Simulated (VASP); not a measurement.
NbB2:

```
Nb B
1.0
     3.08600    0.00000    0.00000
    -1.54300    2.67255    0.00000
     0.00000    0.00000    3.30600
Nb B
1 2
Direct
  0.00000 0.00000 0.00000
  0.66667 0.33333 0.50000
  0.33333 0.66667 0.50000
```

- Program: VASP 6.6.1
- Task: relaxation of cell and atoms
- Functional: r2SCAN
- Potentials or basis: VASP PAW PBE potentials, release 64 (Nb_sv, B)
- Cutoff: 600 eV
- k mesh: 8 × 8 × 8
- Occupations: fermi-dirac, width 0.05 eV
- Spin: no spin polarisation

At the start: pressure 4.5 GPa; volume 9.09 Å³/atom.

Problem. How do energy, volume and symmetry change on relaxing?

Solution. Over 6 steps the energy falls by 2.7 meV/atom and the volume is 9.23 Å³/atom (+1.6 %); space group P6/mmm (No. 191, to 0.05 Å).

The path:
| step | energy change (eV) | largest force (eV/Å) | pressure (GPa) | volume (Å³) |
| --- | --- | --- | --- | --- |
| 1 | 0.0000 | 0.0000 | 4.55 | 27.27 |
| 2 | 0.0055 | 0.0000 | -6.26 | 28.30 |
| 3 | -0.0062 | 0.0000 | -0.22 | 27.69 |
| 4 | -0.0073 | 0.0000 | -0.14 | 27.70 |
| 5 | -0.0080 | 0.0000 | -0.05 | 27.70 |
| 6 | -0.0080 | 0.0000 | -0.03 | 27.70 |

Final structure:
```yaml
crystal:
  lattice:
    - [3.08577, 0.00000, 0.00000]
    - [-1.54289, 2.67236, 0.00000]
    - [0.00000, 0.00000, 3.35968]
  atoms:
    - { symbol: Nb, position: [0.00000, 0.00000, 0.00000] }
    - { symbol: B, position: [0.66667, 0.33333, 0.50000] }
    - { symbol: B, position: [0.33333, 0.66667, 0.50000] }
```

Caveat: the PAW data sets were made with another functional, which shifts forces and pressure a little.

Cost: the r2SCAN cell relaxation behind this (3 atoms in its input) took 7.2 min (wall time) on one MPI rank of Intel Xeon Platinum 8259CL (Skylake/Cascade Lake). Launch command: `mpirun -np 1 vasp_std > vasp.out`. The host was shared, so the time is rough.
